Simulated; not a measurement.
**KNi2S2**

Level of theory: DFT, r²SCAN, scalar-relativistic, collinear spin; plane waves to 500 eV with PAW datasets, Γ-centred 10×10×10 mesh, 0.05 eV Gaussian smearing; PAW files: the program's generated set soft_2.

```xyz
5
Lattice="-1.8528 1.8528 6.5734 1.8528 -1.8528 6.5734 1.8528 1.8528 -6.5734" Properties=species:S:1:pos:R:3 pbc="T T T"
K     0.0000    0.0000    0.0000
Ni    0.0000    1.8528    3.2867
Ni    1.8528    0.0000    3.2867
S     0.0000    0.0000    4.6174
S     0.0000    0.0000    8.5293
```

The chain of runs began from a cell as deposited in COD, expanded in volume.

Magnetic state: ferromagnetic, site spin moments Ni 1.09; S 0.23 μB.

The cell is relaxed to zero pressure at this level.

Path: Γ–X–P–N–Γ–M–S | S0–Γ | X–R | G–M, with Γ = (0.000, 0.000, 0.000), X = (0.000, 0.000, 0.500), P = (0.250, 0.250, 0.250), N = (0.000, 0.500, 0.000), M = (0.500, 0.500, -0.500), S = (0.270, 0.730, -0.270), S0 = (-0.270, 0.270, 0.270), R = (-0.040, 0.040, 0.500), G = (0.500, 0.500, -0.040) in reciprocal vectors of the calculation's cell.

Is it a metal or an insulator, and if it has a gap, where are the band edges on this path?

A metal: bands cross the Fermi level.

Bands as a text map, energy in eV from the Fermi level (dashes), each leg drawn with the same width, + spin up, o spin down, # both:
```
  5.57 |oo###oooooooooooo#++     ##ooo######o  +    oo  +oooooooooooooo+#+ o#
  5.14 |#+# +######++++++ooo##o   ++##+++   +o#  o##++#o ++##########++###o+ 
  4.71 |+o+ o++++++ooo oo##++#####oo++       #  o#oooo###o++++++++++++   ++  
  4.29 |## #+o    o###o#+++o   ##+####oo    o###+++++#o  ###         oo#o##o 
  3.86 |# o  +#ooo++++++   +#o#++o +##########+o    o++#  ##ooooooooo++ + +##
  3.43 |  +    +++           +   +o     o#+++  +####+   #   +++++++++      ++
  3.00 | o                        +o  o#+                #                   
  2.57 |#+                         +##+                   ##                 
  2.14 |                                                                     
  1.71 |                                                                     
  1.29 |o                       ooooooooooooooooo      ooooo              ooo
  0.86 | oo                ooooo  oo         oo  oooooo  o             oooo  
  0.43 |oooooooooooooooooooo  ooooooooooooooooooooooooooooooooooooooooooooooo
  0.00 |++-oo--------------oooo##+++++##++++++####oooo#+++++------------o#+++
 -0.43 |##++oo           oo ++++++#####ooooooo+++ +++++++###           o++ooo
 -0.86 | oo##ooooooooooooo++++++##o    ++ oooo###++++++#oo  ooooooooooo###ooo
 -1.29 |oooo#+#ooooooooo####oooo##ooooooo#######ooooooo##oooooooooooo#++#o###
 -1.71 |+++###++++++++++ ##ooooooo++++++++++++oooooooooo +++++++++++++###++++
 -2.14 |+++ooo###########ooo   oo++++++++++++++ooo    oo++++##########ooo++++
 -2.57 |###++++++++++++++++++++++##############+++++++++####+++++++++++++####
 -3.00 |   ++++++++++++++++++++++              +++++++++    +++++++++++++    
 -3.43 |     +##########+++++++                   ++++      #########++      
 -3.86 |ooo###++++++++++ooo    ##ooooooooooooooo#+    ##oooo+++++++++oo++oooo
 -4.29 |######oooooooooo##ooooooo######++++++###oooooooo####ooooooooo#ooo##++
 -4.71 | #ooo#######++++###########o   oooooo#########++##o ###########+###oo
 -5.14 |##+#++           ++++++++#########++++++++++++######          +###+++
 -5.57 |++++o                  o#+++++++++oooooo      #+++++           o##ooo
 -6.00 |oooo#o           ooooo###ooooooooo++++++##oo####oooo          o#+++++
        Γ      X      P      N      Γ      M      SS       ΓX      RG       M
```

The run wasn't fully tested for a lower electronic state. Site moments are of spin, integrated over atomic spheres. Only parallel moments were tried, so the real magnetic order may be another.

Run time: the run behind this (5 atoms in its input, 3 SCF iterations) took 1.7 min of wall time on 4 threads of Arm Neoverse V2, with a peak memory of 1.6 GiB. The command was `dft run input.yaml --threads 4 --pin off --max-ram 7168MiB --backend cpu --events-out ev --progress --plain --runs-dir out`. The host was shared with other jobs. The program was a development build.
